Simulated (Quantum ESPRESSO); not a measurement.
# TiPd: zone-centre phonons under several settings

```xyz
2
Lattice="3.1800 0.0000 0.0000 0.0000 3.1800 0.0000 0.0000 0.0000 3.1800" Properties=species:S:1:pos:R:3 pbc="T T T"
Pd    0.0000    0.0000    0.0000
Ti    1.5900    1.5900    1.5900
```

All runs used Quantum ESPRESSO 7.5; potentials GBRV 1.5 PBE; k mesh 7 × 7 × 7; relaxed cell; no spin polarisation; cutoff 612 eV; occupations cold, width 0.2 eV.

| level | volume (Å³/atom) | lowest optical mode without the field (cm⁻¹) |
| --- | --- | --- |
| PBE | 15.99 | 165 |
| PBE+D2 | 15.96 | 146 |
| PBE+D3(BJ) | ? | ? |
| rPW86PBE+rVV10 | 16.20 | 170 |
| rev-vdW-DF2 | 15.66 | 172 |

Q: What stands in the row left open?

A: Volume 15.33 Å³/atom; lowest optical mode without the field 184 cm⁻¹.

Caveats: the mesh is thin for the phonons of a metal; pairwise dispersion overbinds metals, which lowers pressure and volume (some runs); the potentials were made for another functional, which shifts forces and pressure (some runs).

For the row left open. Caveat: the mesh is thin for the phonons of a metal; pairwise dispersion overbinds metals, which lowers pressure and volume.

Timing: 5 timed runs behind this took 2.9 to 7 min of wall time each (median 3 min), on one thread of Arm Neoverse V2. Of these: PBE+D2 phonon run, 2.9 min; PBE phonon run, 3 min; rev-vdW-DF2 phonon run, 7 min. The times give a sense of scale, and aren't a controlled comparison. The hosts were shared with other jobs.
